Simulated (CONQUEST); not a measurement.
ZnS:

```
CELL_PARAMETERS angstrom
3.82121 0.00000 0.00000
0.00000 3.82121 0.00000
0.00000 0.00000 5.40400
ATOMIC_POSITIONS crystal
Zn 0.00000 0.50000 0.25000
Zn 0.50000 0.00000 0.75000
S 0.00000 0.00000 0.00000
S 0.50000 0.50000 0.50000
```

Base run:

```yaml
Program: CONQUEST 1.3
Functional: PBE
Potentials_or_basis: PseudoDojo NC PBE, SZP, grid cutoff 120 Ha
k_mesh: 7 × 7 × 5
Occupations: fermi-dirac, width 0.05 eV
Spin: no spin polarisation
```

Its results: band gap on the k mesh 2.48 eV; pressure 5.1 GPa.

**Question.** The run is repeated on the same cell with these changes: potentials or basis from PseudoDojo NC PBE, SZP, grid cutoff 120 Ha to PseudoDojo NC PBE, DZ, grid cutoff 120 Ha. What comes out?

**Answer.** Band gap on the k mesh 2.09 eV; pressure 6.6 GPa.

Caveats: the atomic basis is small; an odd mesh through Γ misses points on the zone boundary, where band edges often lie; the basis of atomic orbitals isn't converged, which shifts pressures, moduli and gaps; the run breaks the cell's symmetry a little.

Timing: of two timed runs behind this (PBE single point), the shorter took 18 s of wall time and the longer 22 s, on one thread of Intel Xeon Platinum 8559C (Emerald Rapids). Launch command: `Conquest`. The hosts were shared with other jobs, which can slow a run.
